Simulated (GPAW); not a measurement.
# ZrGeTe (P4/nmm) in GPAW: convergence with smearing width (eV)

Aim: find how far smearing width (eV) must go before the results for ZrGeTe settle, at LDA. This setting moves, with any that are tied to it; all else stays.

Program: GPAW 26.7.0. These are calculated values, not measurements. Logs are shortened: lines on timing, memory, paths and dates and some standing lists are left out, and cuts for length are marked. The log counts tension as positive stress, the text compression.

**1. The crystal as given**

The structure is tetragonal, space group P4/nmm (No. 129). Conventional cell: a = 3.866 Å, b = 3.866 Å, c = 8.599 Å, α = 90.00°, β = 90.00°, γ = 90.00°. Te (site symmetry 4mm) has 5 Zr at 2.93 to 3.26 Å as nearest neighbours. Zr (site symmetry 4mm) is surrounded by 4 Ge at 2.88 Å and 5 Te at 2.93 to 3.26 Å. Ge (site symmetry -4m2) has 4 Ge at 2.73 Å and 4 Zr at 2.88 Å as nearest neighbours.

**2. With smearing width (eV) 0.5**

Contents of run.py:

```python
from ase.dft.bandgap import bandgap
from ase.io import read, write
from ase.units import GPa
from gpaw import GPAW, PW

atoms = read('ZrGeTe.xyz')

calc = GPAW(mode=PW(600),
            xc='LDA',
            kpts={'size': (4, 4, 2), 'gamma': True},
            occupations={'name': 'methfessel-paxton', 'width': 0.5, 'order': 1},
            nbands=41,
            convergence={'density': 1e-05, 'energy': 1e-05},
            maxiter=100,
            txt='gpaw.txt')
atoms.calc = calc
energy = atoms.get_potential_energy()
forces = atoms.get_forces()
stress = atoms.get_stress()
calc.write('gs.gpw')
write('result.traj', atoms)
print(f'Energy: {energy:.6f} eV')
print('Forces (eV/A):')
print(forces.round(4))
print('Stress (GPa):', (stress / GPa).round(3))
print('Fermi level:', round(calc.get_fermi_level(), 4), 'eV')
print(f'Gap: {bandgap(calc)[0]:.4f} eV, direct: {bandgap(calc, direct=True)[0]:.4f} eV')
```

Contents of ZrGeTe.xyz:

```xyz
6
Lattice="3.8660000000 0.0000000000 0.0000000000 0.0000000000 3.8660000000 0.0000000000 0.0000000000 0.0000000000 8.5990000000" Properties=species:S:1:pos:R:3 pbc="T T T"
Te     1.9330000000      0.0000000000      3.1988280000
Te     0.0000000000      1.9330000000      5.4001720000
Zr     1.9330000000      0.0000000000      6.4578490000
Zr     0.0000000000      1.9330000000      2.1411510000
Ge     1.9330000000      1.9330000000      0.0000000000
Ge     0.0000000000      0.0000000000      0.0000000000
```

Potentials or basis: the program's PAW data sets (release 1.2.1) made for this functional, pw.

Launch:

```sh
$ OMP_NUM_THREADS=1 python run.py
```

gpaw.txt:

```text
__  _  _
 | _ |_)|_||  |
 |__||  | ||/\| - 26.7.0

Input parameters:
  mode=PW(ecut=600.0),
  convergence={'density': 1e-05, 'energy': 1e-05},
  kpts=MonkhorstPack(size=(4, 4, 2), gamma=True),
  maxiter=100,
  nbands=41,
  occupations=Occupations(name='methfessel-paxton', width=0.5, order=1),
  xc=XC(name='LDA')

Diagonalizing LCAO Hamiltonian
Converting LCAO to pw mode
   .--------.
  /|        |
 * |        |
 | |        |
 | |        |
 |Te Zr     |
 | |        |
 | |        |
 | |        |
 |Zr Te     |
 | |        |
 | .--------.
 |/    Ge  /
 Ge-------*

Atoms  # Å, Bohr magnetons
|   | symbol |        x |        y |        z |    initial magnetic moments |
|---|--------|----------|----------|----------|-----------------------------|
| 0 |     Te | 1.933000 | 0.000000 | 3.198828 | ( 0.0000,  0.0000,  0.0000) |
| 1 |     Te | 0.000000 | 1.933000 | 5.400172 | ( 0.0000,  0.0000,  0.0000) |
| 2 |     Zr | 1.933000 | 0.000000 | 6.457849 | ( 0.0000,  0.0000,  0.0000) |
| 3 |     Zr | 0.000000 | 1.933000 | 2.141151 | ( 0.0000,  0.0000,  0.0000) |
| 4 |     Ge | 1.933000 | 1.933000 | 0.000000 | ( 0.0000,  0.0000,  0.0000) |
| 5 |     Ge | 0.000000 | 0.000000 | 0.000000 | ( 0.0000,  0.0000,  0.0000) |

Unit cell  # Å
| periodic |        x |        y |        z |  lengths |    angles |
|----------|----------|----------|----------|----------|-----------|
|      yes | 3.866000 | 0.000000 | 0.000000 | 3.866000 | 90.000000 |
|      yes | 0.000000 | 3.866000 | 0.000000 | 3.866000 | 90.000000 |
|      yes | 0.000000 | 0.000000 | 8.599000 | 8.599000 | 90.000000 |

Number of symmetries: 8
Symmetry operations  # r_c * U_cc + t_c -> r_c
|   | kind |            matrix            |
|---|------|------------------------------|
| 0 |  E   |  1, 0, 0,  0, 1, 0,  0, 0, 1 |
| 1 |  σ   |  1, 0, 0,  0,-1, 0,  0, 0, 1 |
| 2 |  C2  |  0, 1, 0,  1, 0, 0,  0, 0,-1 |
| 3 |  S4  |  0, 1, 0, -1, 0, 0,  0, 0,-1 |
| 4 |  S4  |  0,-1, 0,  1, 0, 0,  0, 0,-1 |
| 5 |  C2  |  0,-1, 0, -1, 0, 0,  0, 0,-1 |
| 6 |  σ   | -1, 0, 0,  0, 1, 0,  0, 0, 1 |
| 7 |  C2  | -1, 0, 0,  0,-1, 0,  0, 0, 1 |

BZ-sampling:
  Number of BZ points: 32
  Number of IBZ points: 12

  Monkhorst-Pack size: [4, 4, 2]
  Monkhorst-Pack shift: [0.125, 0.125, 0.25]

K-points  # in reciprocal-cell coordinates
|     |                                coordinates |     weight |
|-----|--------------------------------------------|------------|
|   0 | (  0.00000000,   0.00000000,   0.00000000) | 0.03125000 |
|   1 | (  0.00000000,   0.00000000,   0.50000000) | 0.03125000 |
|   2 | (  0.25000000,   0.00000000,   0.00000000) | 0.12500000 |
|   3 | (  0.25000000,   0.00000000,   0.50000000) | 0.12500000 |
|   4 | (  0.25000000,   0.25000000,   0.00000000) | 0.12500000 |
|   5 | (  0.25000000,   0.25000000,   0.50000000) | 0.12500000 |
|   6 | (  0.50000000,   0.00000000,   0.00000000) | 0.06250000 |
|   7 | (  0.50000000,   0.00000000,   0.50000000) | 0.06250000 |
|   8 | (  0.50000000,   0.25000000,   0.00000000) | 0.12500000 |
|   9 | (  0.50000000,   0.25000000,   0.50000000) | 0.12500000 |
| ... |                                            |            |
|  11 | (  0.50000000,   0.50000000,   0.50000000) | 0.03125000 |

Plane wave coefficients: 4322
Cutoff: 600.0 eV

Spin-components: 1 (collinear spins)
Bands:           41
Projectors:      32
Spin-degeneracy: 2
Datatype:        complex128

Parallelization:
  kpt:    1
  domain: 1
  band:   1

Density:
  Valence electrons: 44.0
  Components: 1
  Grid points: [24 24 49]
  Charge: 0.0  # |e|

Potential:
  Grid points: [24 24 49]

species:
  Te:
    name:    Tellurium
    Z:       52.0
    valence: 6
    core:    46
    charge:  0.0  # [|e|]
    compensation charges:
      type: gauss
      rc: 0.36  # [Å]
      lmax: 2
    cutoffs:
      filter: 2.09  # [Å]
      core: 3.17  # [Å]
    projectors
    | kind |    occ | energy [eV] | rcut [Å] |
    |------|--------|-------------|----------|
    |   5s |  2.000 |     -15.337 |    1.180 |
    |   5p |  4.000 |      -6.113 |    1.196 |
    |    s |        |      11.875 |    1.180 |
    |    p |        |      21.098 |    1.196 |
    |    d |        |       0.000 |    1.238 |

    Using partial waves for Te as LCAO basis

  Zr:
    name:    Zirconium
    Z:       40.0
    valence: 12
    core:    28
    charge:  0.0  # [|e|]
    compensation charges:
      type: gauss
      rc: 0.40  # [Å]
      lmax: 2
    cutoffs:
      filter: 2.39  # [Å]
      core: 1.59  # [Å]
    projectors
    | kind |    occ | energy [eV] | rcut [Å] |
    |------|--------|-------------|----------|
    |   4s |  2.000 |     -54.491 |    1.323 |
    |   5s |  2.000 |      -4.587 |    1.323 |
    |   4p |  6.000 |     -32.510 |    1.334 |
    |   5p |  0.000 |      -1.548 |    1.334 |
    |   4d |  2.000 |      -3.736 |    1.244 |
    |    d |        |      23.475 |    1.244 |

    Using partial waves for Zr as LCAO basis

  Ge:
    name:    Germanium
    Z:       32.0
    valence: 4
    core:    28
    charge:  0.0  # [|e|]
    compensation charges:
      type: gauss
      rc: 0.32  # [Å]
      lmax: 2
    cutoffs:
      filter: 1.77  # [Å]
      core: 3.42  # [Å]
    projectors
    | kind |    occ | energy [eV] | rcut [Å] |
    |------|--------|-------------|----------|
    |   4s |  2.000 |     -11.940 |    1.005 |
    |   4p |  2.000 |      -4.047 |    1.005 |
    |    s |        |      15.272 |    1.005 |
    |    p |        |      23.164 |    1.005 |
    |    d |        |       0.000 |    1.005 |

    Using partial waves for Ge as LCAO basis

Reference energy: -678883.753106  # eV

eigensolver:
  PPCG
  Converge bands: occupied
  niter=2

density mixing:
  MSR1-Mixer
  Pratt-step length: 0.05
  Maximum mixing coefficient: 0.75
  Old densities: 10
  SVD Regularization: 0.005
  Good broyden scale: 1.0
  Trust region scale: 1.0
  Backstep threshold: 4.0
  History deletion threshold: 6.0
  Fourier metric: weight=20.0, sigma=0.015

occupation numbers:
  Methfessel-Paxton:
    width: 0.5000  # eV
    order: 1

poisson solver:
  ecut: 4800.0  # eV

xc functional:
  name: None

convergence criteria:
- Maximum integral of absolute [dens]ity change: 1e-05 electrons / valence electron
- Maximum [total energy] change in last 3 cyles: 1e-05 eV / valence electron
- Maximum integral of absolute [eigenst]ate change: 4e-08 eV^2 / valence electron
maximum number of iterations: 100

SCF iterations
|iter     | |      energy | eigst |  dens |
|---------|-|-------------|-------|-------|
|iter:   1| |  -40.506619 | +0.12 |       |
|iter:   2| |  -40.297846 | -1.69 | -1.19 |
|iter:   3| |  -39.926350 | -2.04 | -1.23 |
|iter:   4| |  -39.896165 | -2.65 | -1.59 |
|iter:   5| |  -39.893795 | -3.22 | -2.15 |
|iter:   6| |  -39.892088 | -4.08 | -2.37 |
|iter:   7| |  -39.892098 | -4.99 | -2.99 |
|iter:   8| |  -39.892066c| -6.35 | -3.58 |
|iter:   9| |  -39.892072c| -7.42c| -4.28 |
|iter:  10| |  -39.892072c| -8.07c| -4.99 |
|iter:  11| |  -39.892072c| -8.90c| -5.65c|

Converged in 11 steps
Energy contributions relative to reference atoms: (reference = -678883.753106)

Energy contributions:
  Kinetic:          48.997564
  Coulomb:         -46.473472
  Zero:              0.975384
  External:          0.000000
  Xc:              -43.416627
  Entropy:           0.037619
  Spinorbit:         0.000000
  ----------------------------
  Free energy:     -39.879532
  Extrapolated:    -39.892072

dipole moment: (-43.366917, -43.366917, -56.430860)  # |e|*Ang

Fermi level: 9.250
Eigenvalues  # (at kpt = [0.000, 0.000, 0.000])
| band index |      eig [eV] | occ [0-2] |
|------------|---------------|-----------|
|          0 |       -39.943 |     2.000 |
|        ... |               |           |
|         14 |         6.275 |     2.000 |
|         15 |         6.275 |     2.000 |
|         16 |         7.002 |     2.000 |
|         17 |         7.002 |     2.000 |
|         18 |         7.237 |     2.000 |
|         19 |         8.188 |     2.011 |
[... 8 lines left out ...]
|         28 |        12.551 |    -0.000 |
|         29 |        13.364 |    -0.000 |
|        ... |               |           |
|         40 |        18.332 |    -0.000 |

Gap: 0.155 eV
Transition (v -> c):
  (s=0, k=2, n=21, [0.25, 0.00, 0.00]) -> (s=0, k=0, n=22, [0.00, 0.00, 0.00])
Direct/indirect transitions are different
Direct gap: 0.216 eV
Transition at: (s=0, k=0, n=21, [0.00, 0.00, 0.00])

Forces  # eV/Ang
|       x |       y |        z |
|---------|---------|----------|
| 0.00000 | 0.00000 |  0.31059 |  # Te   0
| 0.00000 | 0.00000 | -0.31059 |  # Te   1
| 0.00000 | 0.00000 |  0.38826 |  # Zr   2
| 0.00000 | 0.00000 | -0.38826 |  # Zr   3
| 0.00000 | 0.00000 |  0.00000 |  # Ge   4
| 0.00000 | 0.00000 |  0.00000 |  # Ge   5

Stress tensor  # eV/Ang^3
|        x |        y |        z |
|----------|----------|----------|
| 0.022825 | 0.000000 | 0.000000 |
| 0.000000 | 0.022825 | 0.000000 |
| 0.000000 | 0.000000 | 0.028622 |

# Writing to gs.gpw (mode='')
```

Wall time 37 s (1 thread of Arm Neoverse V2, shared host); peak memory 0.23 GiB.

What came out:

| Property | Result |
| --- | --- |
| Free energy | -39.8795 eV |
| Pressure | -4.0 GPa |
| Largest force | 0.388 eV/Å |
| Band gap on the k mesh | 0.16 eV, indirect (least direct gap 0.22 eV) |

**3. With smearing width (eV) 0.3**

run.py, as its differences from that of step 2:

```diff
@@ -10,3 +10,3 @@
             kpts={'size': (4, 4, 2), 'gamma': True},
-            occupations={'name': 'methfessel-paxton', 'width': 0.5, 'order': 1},
+            occupations={'name': 'methfessel-paxton', 'width': 0.3, 'order': 1},
             nbands=41,
```

ZrGeTe.xyz is that of step 2.

Potentials or basis: the program's PAW data sets (release 1.2.1) made for this functional, pw.

Launch:

```sh
$ OMP_NUM_THREADS=1 python run.py
```

Wall time 36 s (1 thread of Arm Neoverse V2, shared host); peak memory 0.23 GiB.

Results:

```yaml
Free_energy: -39.8873 eV
Pressure: -3.9 GPa
Largest_force: 0.372 eV/Å
Band_gap_on_the_k_mesh: 0.16 eV, indirect (least direct gap 0.22 eV)
```

**4. With smearing width (eV) 0.2**

run.py, as its differences from that of step 3:

```diff
@@ -10,3 +10,3 @@
             kpts={'size': (4, 4, 2), 'gamma': True},
-            occupations={'name': 'methfessel-paxton', 'width': 0.3, 'order': 1},
+            occupations={'name': 'methfessel-paxton', 'width': 0.2, 'order': 1},
             nbands=41,
```

ZrGeTe.xyz is that of step 3.

Launch:

```sh
$ OMP_NUM_THREADS=1 python run.py
```

It took 34 s on 1 thread of Arm Neoverse V2, shared host; peak memory 0.23 GiB.

The run converged. Its results:

```yaml
Free_energy: -39.8882 eV
Pressure: -3.9 GPa
Largest_force: 0.358 eV/Å
Band_gap_on_the_k_mesh: 0.15 eV, indirect (least direct gap 0.22 eV)
```

**5. With smearing width (eV) 0.15**

run.py, as its differences from that of step 4:

```diff
@@ -10,3 +10,3 @@
             kpts={'size': (4, 4, 2), 'gamma': True},
-            occupations={'name': 'methfessel-paxton', 'width': 0.2, 'order': 1},
+            occupations={'name': 'methfessel-paxton', 'width': 0.15, 'order': 1},
             nbands=41,
```

ZrGeTe.xyz is that of step 4.

Launch:

```sh
$ OMP_NUM_THREADS=1 python run.py
```

Run time: 34 s. Hardware: 1 thread of Arm Neoverse V2, shared host; peak memory 0.23 GiB.

The run converged. Its results:

| Property | Result |
| --- | --- |
| Free energy | -39.8893 eV |
| Pressure | -3.8 GPa |
| Largest force | 0.370 eV/Å |
| Band gap on the k mesh | 0.15 eV, indirect (least direct gap 0.22 eV) |

**6. With smearing width (eV) 0.1**

run.py, as its differences from that of step 5:

```diff
@@ -10,3 +10,3 @@
             kpts={'size': (4, 4, 2), 'gamma': True},
-            occupations={'name': 'methfessel-paxton', 'width': 0.15, 'order': 1},
+            occupations={'name': 'methfessel-paxton', 'width': 0.1, 'order': 1},
             nbands=41,
```

ZrGeTe.xyz is that of step 5.

Potentials or basis: the program's PAW data sets (release 1.2.1) made for this functional, pw.

Launch:

```sh
$ OMP_NUM_THREADS=1 python run.py
```

It took 36 s on 1 thread of Arm Neoverse V2, shared host; peak memory 0.23 GiB.

The run converged. Its results:

```yaml
Free_energy: -39.8907 eV
Pressure: -3.8 GPa
Largest_force: 0.383 eV/Å
Band_gap_on_the_k_mesh: 0.15 eV, indirect (least direct gap 0.21 eV)
```

**7. With smearing width (eV) 0.05**

run.py, as its differences from that of step 6:

```diff
@@ -10,3 +10,3 @@
             kpts={'size': (4, 4, 2), 'gamma': True},
-            occupations={'name': 'methfessel-paxton', 'width': 0.1, 'order': 1},
+            occupations={'name': 'methfessel-paxton', 'width': 0.05, 'order': 1},
             nbands=41,
```

ZrGeTe.xyz is that of step 6.

Launch:

```sh
$ OMP_NUM_THREADS=1 python run.py
```

It took 36 s on 1 thread of Arm Neoverse V2, shared host; peak memory 0.23 GiB.

It converged, with:

```
Free energy            : -39.8915 eV
Pressure               : -3.8 GPa
Largest force          : 0.388 eV/Å
Band gap on the k mesh : 0.15 eV, indirect (least direct gap 0.21 eV)
```

**8. With smearing width (eV) 0.025**

run.py, as its differences from that of step 7:

```diff
@@ -10,3 +10,3 @@
             kpts={'size': (4, 4, 2), 'gamma': True},
-            occupations={'name': 'methfessel-paxton', 'width': 0.05, 'order': 1},
+            occupations={'name': 'methfessel-paxton', 'width': 0.025, 'order': 1},
             nbands=41,
```

ZrGeTe.xyz is that of step 7.

Launch:

```sh
$ OMP_NUM_THREADS=1 python run.py
```

Run time: 36 s. Hardware: 1 thread of Arm Neoverse V2, shared host; peak memory 0.23 GiB.

The run converged. Its results:

```yaml
Free_energy: -39.8918 eV
Pressure: -3.8 GPa
Largest_force: 0.387 eV/Å
Band_gap_on_the_k_mesh: 0.15 eV, indirect (least direct gap 0.21 eV)
```

**9. With smearing width (eV) 0.01**

run.py, as its differences from that of step 8:

```diff
@@ -10,3 +10,3 @@
             kpts={'size': (4, 4, 2), 'gamma': True},
-            occupations={'name': 'methfessel-paxton', 'width': 0.025, 'order': 1},
+            occupations={'name': 'methfessel-paxton', 'width': 0.01, 'order': 1},
             nbands=41,
```

ZrGeTe.xyz is that of step 8.

Potentials or basis: the program's PAW data sets (release 1.2.1) made for this functional, pw.

Launch:

```sh
$ OMP_NUM_THREADS=1 python run.py
```

Wall time 36 s (1 thread of Arm Neoverse V2, shared host); peak memory 0.23 GiB.

It converged, with:

* Free energy: -39.8919 eV
* Pressure: -3.8 GPa
* Largest force: 0.387 eV/Å
* Band gap on the k mesh: 0.15 eV, indirect (least direct gap 0.21 eV)

**10. Summary**

```
smearing width (eV)  energy less the tightest run, at zero smearing (meV/atom)  pressure (GPa)  largest force (eV/Å)  gap on the mesh (eV)  SCF cycles  CPU time (s)  peak memory (GiB)
                0.5                                                      -0.03           -3.97                 0.388                 0.155          11            37               0.23
                0.3                                                       0.59           -3.91                 0.372                 0.156          11            36               0.23
                0.2                                                       0.46           -3.87                 0.358                 0.154          10            34               0.23
               0.15                                                       0.19           -3.84                 0.370                 0.150          10            34               0.23
                0.1                                                       0.07           -3.82                 0.383                 0.147          11            36               0.23
               0.05                                                       0.04           -3.81                 0.388                 0.145          11            36               0.23
              0.025                                                       0.01           -3.81                 0.387                 0.146          11            36               0.23
               0.01                                                       0.00           -3.81                 0.387                 0.146          11            36               0.23
```

Against the tightest run, the energy stays within 1 meV/atom from 0.5 on; the pressure stays within 0.1 GPa from 0.3 on; the largest force stays within 0.005 eV/Å from 0.1 on; the gap on the mesh stays within 0.01 eV from 0.2 on. The tightest run that finished is the yardstick and may itself not be fully converged.

Caveats: this smearing can pin the Fermi level at a band edge; spin-orbit coupling is left out, which moves the levels of the heavy elements.
